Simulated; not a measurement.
## Ce: levels along high-symmetry lines

```
CELL_PARAMETERS angstrom
1.57511 -3.08629 0.00000
1.57511 3.08629 0.00000
0.00000 0.00000 5.22098
ATOMIC_POSITIONS crystal
Ce 0.90315 0.09685 0.75000
Ce 0.09685 0.90315 0.25000
```

Atom numbers follow the list: Ce1, Ce2.

Structure from Materials Project entry mp-64 (possibly hypothetical), not relaxed further.

Semilocal functionals without a Hubbard term describe localised f shells poorly; where the shell is localised, the real material differs.

No spin–orbit coupling, which matters for the heavy atoms here.

These are results of DFT, r2SCAN, all-electron LAPW, scalar-relativistic, not measurements.

Settings: a Γ-centred 12×12×7 k mesh, Fermi–Dirac smearing of 0.05 eV, basis error target 0.5 meV/atom, no spin polarisation.

Points in fractions of the reciprocal vectors of this cell: Γ (0, 0, 0), Y (-0.5, 0.5, 0), C0 (-0.315, 0.685, 0), Σ0 (0.315, 0.315, 0), Z (0, 0, 0.5), A0 (0.315, 0.315, 0.5), E0 (-0.315, 0.685, 0.5), T (-0.5, 0.5, 0.5). The path joins them by straight lines in the order Γ–Y–C0–Σ0–Γ–Z–A0–E0–T; legs that retrace an earlier one aren't tabulated. Energies are in eV from the Fermi level.

(1) Metal or insulator at this level of theory?

(2) Tabulate bands 28 to 33, counted from the lowest band of the run, along the path.

Results:

(1) No gap opens: metallic or semimetallic.

(2) 
```csv
k (1/Å),point,band 28,band 29,band 30,band 31,band 32,band 33
0.00,Γ,-1.94,-0.17,0.00,0.00,0.05,0.45
0.25,,-1.30,-0.60,-0.34,0.18,0.30,0.45
0.51,,-0.64,-0.41,-0.07,0.12,0.46,0.79
0.76,,-0.73,-0.03,0.10,0.28,0.77,0.87
1.02,Y,-0.69,-0.10,0.13,0.31,0.86,0.86
1.20,,-0.67,-0.37,0.32,0.40,0.81,0.82
1.39,,-0.64,-0.63,0.33,0.72,0.72,0.77
1.57,,-0.58,0.20,0.37,0.58,0.74,0.77
1.76,C0,-0.50,-0.20,0.27,0.41,0.44,0.70
2.04,,-1.36,-1.03,-0.30,0.44,0.47,0.52
2.33,,-1.99,-1.95,0.11,0.12,0.47,0.48
2.61,,-1.36,-1.03,-0.30,0.44,0.47,0.52
2.90,Σ0,-0.50,-0.20,0.27,0.41,0.44,0.70
3.21,,-0.82,-0.54,-0.27,-0.06,0.13,0.56
3.53,,-0.85,-0.78,-0.60,-0.38,0.00,0.45
3.84,,-1.55,-0.47,-0.15,-0.15,0.04,0.34
4.16,Γ,-1.94,-0.17,0.00,0.00,0.05,0.45
4.31,,-1.95,-0.12,-0.04,-0.02,0.08,0.49
4.46,,-1.98,-0.16,-0.05,0.04,0.13,0.63
4.61,,-1.95,-0.21,-0.10,0.16,0.18,0.76
4.76,Z,-1.92,-0.17,-0.17,0.20,0.20,0.76
5.07,,-1.36,-0.51,-0.51,0.23,0.23,0.66
5.39,,-1.47,-0.61,-0.61,0.16,0.16,0.50
5.70,,-1.82,-0.45,-0.45,0.26,0.26,0.35
6.01,A0,-1.33,-0.77,-0.77,0.49,0.49,0.56
6.30,,-1.90,-0.89,-0.89,0.19,0.19,0.69
6.59,,-2.44,-1.03,-1.03,0.24,0.24,0.74
6.87,,-1.90,-0.89,-0.89,0.19,0.19,0.69
7.16,E0,-1.33,-0.77,-0.77,0.49,0.49,0.56
7.34,,-1.42,-0.51,-0.51,0.64,0.64,0.67
7.53,,-1.76,-0.44,-0.44,0.56,0.56,0.69
7.71,,-2.10,-0.93,-0.93,0.68,0.68,0.77
7.89,T,-2.27,-1.16,-1.16,0.69,0.69,0.89
```

Time and hardware: the run behind this (2 atoms in its input) needed 5.1 min (wall time) on one thread (processor not recorded). The program was a development build.
